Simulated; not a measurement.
**NbH2: properties at the relaxed cell**

The task here is to estimate one member of a computed series from the others.

Method: DFT PBE, scalar-relativistic, plane waves, PAW.

1 further run of the same task is left out (set aside as unsound or not needed).

### The starting structure

The structure is cubic, space group Fm-3m (No. 225). The conventional cell has a = 4.560 Å, b = 4.560 Å, c = 4.560 Å, α = 90.00°, β = 90.00°, γ = 90.00°. Nb (site symmetry m-3m) has 8 H at 1.97 Å as nearest neighbours. H (site symmetry -43m) has 4 Nb at 1.97 Å as nearest neighbours.

Coordinates:

```
CELL_PARAMETERS angstrom
0.00000 2.27993 2.27993
2.27993 0.00000 2.27993
2.27993 2.27993 0.00000
ATOMIC_POSITIONS crystal
Nb 0.00000 0.00000 0.00000
H 0.25000 0.25000 0.25000
H 0.75000 0.75000 0.75000
```

It is the result of an earlier relaxation at this level (volume 7.90 Å³/atom; gap on the mesh: none (metal)).

Set-up of the first run:

The input, input.yaml:

```yaml
crystal:
  lattice:
    - [0.0, 2.2799277287, 2.2799277287]
    - [2.2799277287, 0.0, 2.2799277287]
    - [2.2799277287, 2.2799277287, 0.0]
  atoms:
    - { symbol: Nb, position: [0.0, 0.0, 0.0] }
    - { symbol: H, position: [0.25, 0.25, 0.25] }
    - { symbol: H, position: [0.75, 0.75, 0.75] }
basis:
  ecutwfc: 420
kpoints:
  mp_grid: { grid: [16, 16, 16] }
  band_path:
    path:
      - [[0.0, 0.0, 0.0], [0.5, 0.0, 0.5], [0.625, 0.25, 0.625]]
      - [[0.375, 0.375, 0.75], [0.0, 0.0, 0.0], [0.5, 0.5, 0.5], [0.5, 0.25, 0.75], [0.5, 0.0, 0.5]]
    npoints: 14
hamiltonian:
  xc: pbe
scf:
  occupations: { method: gaussian, width: 0.1 }
  n_extra_bands: 7
output:
  forces: true
  stress: true
  eigenvalues: true
  populations: true
  dos: { projected: true, de: 0.02, nscf_kmesh: { grid: [24, 24, 24] } }
  bader: true
```

The run is started by

```bash
> dft run input.yaml --threads 1 --pin off --max-ram 2560MiB --backend cpu --events-out ev --progress --plain --runs-dir out
```

Among the steps run: Static run: bands, density of states and charges; The cell as listed, for comparison; Point at V/V0 = 0.97; Volume × 1.03; Point at V/V0 = 0.94; Volume × 1.06; Point at V/V0 = 0.91; The cell scaled to 1.10 of its volume; The cell scaled to 0.88 of its volume.

One table of the session follows, with a row left open; its other results are not shown here.

It belongs to the step «Fit of the equation of state». 

| volume (Å³/atom) | energy above the lowest point (meV/atom) | pressure (GPa) |
| --- | --- | --- |
| 6.953 | 78.5 | 29.61 |
| 7.190 | 41.7 | 20.41 |
| 7.427 | 17.5 | 12.54 |
| 7.664 | ? | ? |
| 7.901 | 0.0 | 0.00 |
| 8.138 | 3.8 | -4.97 |
| 8.375 | 14.4 | -9.24 |
| 8.691 | 37.6 | -14.01 |

**Question.** Estimate the row for volume (Å³/atom) = 7.664.

Worked estimate for «energy above the lowest point (meV/atom)». A straight line through the neighbours (7.427, 17.5) and (7.901, 0.0) gives 17.5 + (0.0 − 17.5) × (7.664 − 7.427) / (7.901 − 7.427) = 8.8; a parabola fitted to 4 rows on both sides gives 4.1.

As computed: energy above the lowest point (meV/atom): 4.1; pressure (GPa): 5.79. In «energy above the lowest point (meV/atom)» the line misses by +4.7 and the parabola by 0.0.

Wall-clock times with 3 atoms in the input, where recorded: PBE single point (9 runs), 1.9 to 23 s each on one thread (processor not recorded); PBE cell relaxation, 12 s on one thread of Intel Xeon Platinum 8375C (Ice Lake). The times give a sense of scale, and aren't a controlled comparison. Some hosts were shared, so the times are rough. The program was a development build.
